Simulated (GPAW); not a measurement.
The system is BaC2.

```
Ba C
1.0
    -2.20352    2.20352    3.63449
     2.20352   -2.20352    3.63449
     2.20352    2.20352   -3.63449
Ba C
1 2
Direct
  0.00000 0.00000 0.00000
  0.41299 0.41299 0.00000
  0.58701 0.58701 0.00000
```

The cell comes from a database or a generator and needn't be the stable form of this composition.

Base run:

```yaml
Program: GPAW 26.7.0
Functional: TB-mBJ
Potentials_or_basis: GPAW PAW data sets for LDA (gpaw-data 1.2.1)
Cutoff: 800 eV
Basis: pw
k_mesh: 6 × 6 × 6
Occupations: fermi-dirac, width 0.05 eV
Spin: no spin polarisation
```

Its results: band gap on the k mesh 3.01 eV, indirect (least direct gap 3.19 eV).

**Question.** The run is repeated on the same cell with these changes: functional from TB-mBJ to r2SCAN; potentials or basis from GPAW PAW data sets for LDA (gpaw-data 1.2.1) to GPAW PAW data sets (gpaw-data 1.2.1). What comes out?

**Answer.** Band gap on the k mesh 1.94 eV, indirect (least direct gap 2.62 eV).

Caveats: spin-orbit coupling is left out, which moves the levels of the heavy elements; a model potential gives levels but no total energy (some runs).

Wall times with 3 atoms in the input: TB-mBJ single point, 1.7 min; r2SCAN band structure, 4 min. They ran on one thread of Arm Neoverse V2. Each time covers all that its run computed. The hosts were shared with other jobs, which can slow a run.
